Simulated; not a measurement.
# In$_{2}$Ni$_{3}$S$_{2}$: computed properties

Computed with DFT PBE, scalar-relativistic, plane waves, PAW.

Plane waves to 420 eV, a k mesh through Γ of 12×12×12 on the computed 7-atom cell and Gaussian smearing (0.10 eV); no spin polarisation.

The structure is relaxed at this level of theory with its symmetry kept. Whether it is the stable form of this composition wasn't checked.

```cif
data_structure
_symmetry_space_group_name_H-M 'R-3m:H'
_symmetry_Int_Tables_number 166
_cell_length_a 5.4368
_cell_length_b 5.4368
_cell_length_c 13.6451
_cell_angle_alpha 90.000
_cell_angle_beta 90.000
_cell_angle_gamma 120.000
_cell_volume 349.30
loop_
_atom_site_label
_atom_site_type_symbol
_atom_site_symmetry_multiplicity
_atom_site_Wyckoff_symbol
_atom_site_fract_x
_atom_site_fract_y
_atom_site_fract_z
_atom_site_occupancy
In1 In 3 b 0.66667 0.33333 0.83333 1
In2 In 3 a 0.00000 0.00000 0.00000 1
Ni1 Ni 9 d 0.66667 0.83333 0.83333 1
S1 S 6 c 0.00000 0.00000 0.72369 1
```

* Space group: R-3m (No. 166)
* Volume per atom: 112.2 bohr³
* Formation energy from the elements' standard states (uncorrected): -0.414 eV/atom
* Kohn–Sham band gap: none (metal)
* Density of states at the Fermi level: 3.57 states/eV per cell
* Löwdin character within 0.5 eV of the Fermi level: Ni 3d 56 %, S 3p 18 %, In 5s 12 %, In 5p 10 %
* Bader charges (e): In (1 in the cell) 0.62, In (1 in the cell) 0.66, Ni (3 in the cell) 0.04, S (2 in the cell) -0.70

A ferromagnetic start lost its moments in a first run, so spin was left out; other magnetic orders weren't tried.

Cost: 1 run of about 7 core-minutes, on Arm Neoverse V1 (shared hosts).